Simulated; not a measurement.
Does relaxation matter for the field gradients of Si3N4 with arsenic replacing N?

Start: a supercell of Si3N4 (space group P6_3) built from an entry of the Crystallography Open Database (COD), with all atoms left at the host's positions.

Space group P3 (No. 143); a = 7.5950, c = 8.7069 Å, γ = 120.00°.

| site | Wyckoff | site symmetry | x | y | z |
| --- | --- | --- | --- | --- | --- |
| Si1 | 3d | 1 | 0.7687 | 0.1744 | 0.0833 |
| Si2 | 3d | 1 | 0.7687 | 0.1744 | 0.4167 |
| Si3 | 3d | 1 | 0.7687 | 0.1744 | 0.7500 |
| Si4 | 3d | 1 | 0.5943 | 0.7687 | 0.2500 |
| Si5 | 3d | 1 | 0.5943 | 0.7687 | 0.5833 |
| Si6 | 3d | 1 | 0.5943 | 0.7687 | 0.9167 |
| N19 | 3d | 1 | 0.0297 | 0.3295 | 0.0883 |
| N20 | 3d | 1 | 0.0297 | 0.3295 | 0.4217 |
| N21 | 3d | 1 | 0.0297 | 0.3295 | 0.7550 |
| N22 | 3d | 1 | 0.7002 | 0.0297 | 0.2550 |
| N23 | 3d | 1 | 0.7002 | 0.0297 | 0.5883 |
| N24 | 3d | 1 | 0.7002 | 0.0297 | 0.9217 |
| As | 1b | 3.. | 0.3333 | 0.6667 | 0.0781 |
| N38 | 1b | 3.. | 0.3333 | 0.6667 | 0.4115 |
| N39 | 1b | 3.. | 0.3333 | 0.6667 | 0.7448 |
| N40 | 1c | 3.. | 0.6667 | 0.3333 | 0.2448 |
| N41 | 1c | 3.. | 0.6667 | 0.3333 | 0.5781 |
| N42 | 1c | 3.. | 0.6667 | 0.3333 | 0.9115 |

One atom of each set is listed.

Method: Kohn–Sham DFT, PBE, plane waves and PAW, scalar-relativistic, 420 eV cutoff, Γ-centred 3×3×2 k-points, Fermi–Dirac smearing 0.01 eV.

The largest force at the start is 3.6 eV/Å. Relaxing the ions at fixed cell moves them by 1.246 Å at most (atom 39, N) and 0.506 Å rms.

| site | moved (Å) | first shell before | first shell after | V_zz before (10²¹ V/m²) | η before |
| --- | --- | --- | --- | --- | --- |
| Si1 | 0.270 | 3 N at 1.70–1.77 Å | 4 N at 1.71–1.72 Å | 5.93 | 0.42 |
| Si2 | 0.224 | 3 N at 1.70–1.77 Å | 4 N at 1.72–1.74 Å | 5.89 | 0.41 |
| Si3 | 0.186 | 3 N at 1.70–1.77 Å | 4 N at 1.71–1.72 Å | 5.90 | 0.42 |
| Si4 | 0.238 | 3 N at 1.70–1.77 Å, 1 As at 2.29 Å; also 1 N at 2.23 Å | 4 N at 1.73 Å | 4.24 | 0.39 |
| Si5 | 0.203 | 3 N at 1.70–1.77 Å | 4 N at 1.73 Å | 5.65 | 0.43 |
| Si6 | 0.441 | 3 N at 1.70–1.77 Å, 1 As at 2.23 Å; also 1 N at 2.29 Å | 3 N at 1.71–1.72 Å, 1 As at 2.11 Å | 4.39 | 0.77 |
| N21 | 0.213 | 3 Si at 1.70–1.77 Å | 3 Si at 1.71–1.73 Å | -4.74 | 0.33 |
| N22 | 0.239 | 3 Si at 1.70–1.77 Å | 3 Si at 1.72–1.73 Å | -4.38 | 0.45 |
| As | 1.182 | 6 Si at 2.23–2.29 Å | 3 Si at 2.11 Å | 7.81 | 0.00 |
| N38 | 1.122 | 6 Si at 2.23–2.29 Å | 3 Si at 1.73 Å | 2.48 | 0.00 |
| N39 | 1.246 | 6 Si at 2.23–2.29 Å | 3 Si at 1.73 Å | 2.90 | 0.00 |
| N40 | 1.187 | 6 Si at 2.23–2.29 Å | 3 Si at 1.72 Å | 4.46 | 0.00 |
| N41 | 1.187 | 6 Si at 2.23–2.29 Å | 3 Si at 1.72 Å | 4.59 | 0.00 |
| N42 | 1.186 | 6 Si at 2.23–2.29 Å | 3 Si at 1.72 Å | 4.50 | 0.00 |

(1) How do the gradients change?

Answers

(1) 

| site | V_zz after | η after | change of V_zz |
| --- | --- | --- | --- |
| Si1 | 1.73 | 0.05 | – |
| Si2 | 0.69 | 0.56 | – |
| Si3 | 1.73 | 0.06 | – |
| Si4 | -1.63 | 0.70 | -5.87 |
| Si5 | -1.62 | 0.70 | -7.27 |
| Si6 | -1.42 | 0.72 | – |
| N21 | -4.27 | 0.39 | +0.47 |
| N22 | -4.82 | 0.13 | -0.44 |
| As | -15.46 | 0.00 | -23.27 |
| N38 | -5.20 | 0.00 | -7.68 |
| N39 | -5.19 | 0.00 | -8.09 |
| N40 | -5.00 | 0.00 | -9.46 |
| N41 | -4.61 | 0.00 | -9.20 |
| N42 | -4.99 | 0.00 | -9.49 |

The largest change of V_zz along a kept axis is on As, from 7.81 to -15.46. In per cent, |V_zz| changes by -10 to +10 on N (all sites that start above 0.5, bar those whose gradient vanishes or changes sign or whose main axis turns by over 40°). Where |V_zz| stays above 0.1 and the axes keep their order, η moves most on N22, from 0.45 to 0.13. On Si5 V_xx and V_yy change places (or their axes turn by over 50°), so the two values of η hide a larger change. V_zz changes sign on As (same axis), Si5 (axis turned by 15°), N41 (same axis), N42 (same axis), N40 (same axis), Si4 (axis turned by 21°), N39 (same axis), N38 (same axis). On Si1, Si3, Si2, Si6 the largest principal value lies along another axis in the second run, so the two V_zz can't be compared directly. The table leaves out 4 of the 18 sites, with |V_zz| up to 4.82; their tensors move by 3.32 at most along any direction. The statements above cover all sites. The host's own positions weren't relaxed first, so part of the change far from the defect can be the host's relaxation.

The defect repeats with the cell of 42 atoms, so it feels its images: sites between two images don't show the values beside a lone defect, and zeros or small values of η there can come from the images' arrangement. N and Si carry a gradient in the pure host already, so the values there aren't the defect's effect alone.
Before: Forces reach 1.2 eV/Å even beyond 5.5 Å from the defect, so the host's positions may themselves be off equilibrium. The cell keeps the host's lattice, where the PBE pressure is 6 GPa. The neighbours have not yet relaxed around the defect (largest force 3.6 eV/Å), so the values at and beside it are those of a strained start, not of the defect in a real crystal.
After: The relaxation keeps the site symmetry 3 of the start, so the impurity can move only along its axis; a start off the site could end lower. The cell keeps the host's lattice, where the PBE pressure is 15 GPa.

Cost: of two timed runs behind this (inputs of 42 atoms), the shorter took 70 s of wall time and the longer 8.7 min, on one thread of Arm Neoverse V2. Launch command: `dft run input.yaml --threads 1 --pin off --max-ram 3072MiB --backend cpu --events-out ev --progress --plain --runs-dir out`. The machines were shared with other jobs. The program was a development build.
